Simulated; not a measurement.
**Calculated V-51 NMR of the central transition for V₂Bi₄O₁₁**

Cell: a computed structure from the Materials Project (it need not be an observed phase).

```xyz
17
Lattice="5.5761 0.0000 0.0000 0.1394 5.6520 0.0000 0.1219 2.8110 7.5557" Properties=species:S:1:pos:R:3 pbc="T T T"
V     2.8281    5.6889    7.4565
V     0.4508    8.1112    7.4302
Bi    5.7187    5.2907    4.8192
Bi    0.1074    2.4595    2.5336
Bi    3.0001    2.8422    4.9925
Bi    3.0634    5.6612    2.3496
O     4.3054    4.0099    3.5958
O     1.5128    6.7429    3.7000
O     4.3715    6.8294    3.7302
O     1.4499    3.9252    3.6637
O     3.8831    6.9719    7.4885
O     1.1606    6.4060    7.4345
O     5.2353    5.8254    1.3735
O     1.7310    3.3276    7.3971
O     3.1704    4.9676    5.9203
O     2.9573    2.1433    1.4450
O     5.1882    2.9277    5.9298
```

Atom numbers follow the list; atoms alike are taken as one site, whose name carries the number of the first.

Computed with an electronic-structure code: DFT, PBE, plane waves and PAW, scalar-relativistic, 420 eV cutoff, Γ-centred 4×4×3 k-points, Fermi–Dirac smearing 0.02 eV.

V-51 has I = 7/2 and Q = -52.00 mb (Pyykkö 2018); at 28.2 T its Larmor frequency is ν₀ = 316.2 MHz. Only the quadrupole interaction is simulated: positions count from each site's isotropic chemical shift, and J coupling is left out, as are shift anisotropy and dipolar coupling, which fast spinning averages.

The V sites: V1 (atom 1; 4 O at 1.66–1.82 Å; also 1 O at 2.60 Å); V2 (atom 2; 4 O at 1.66–1.85 Å; also 1 O at 2.43 Å).

Fitted components of the simulated spectrum:

```csv
component,|C_Q| (MHz),η
A,5.71,0.78
B,7.64,0.18
```

**Question.** Which site most likely gives which component?

**Answer.** By the calculation, A is V2, B is V1. Like point charges on the first shell alone (each adding as 1/d³) would give the same order.

The run behind this (17 atoms in its input) took 80 s on one thread of AMD EPYC 7R43 (Zen 3). The command was `dft run input.yaml --threads 1 --pin off --max-ram 2560MiB --backend cpu --events-out ev --progress --plain --runs-dir out`. The host was shared, so the time is rough. The program was a development build.
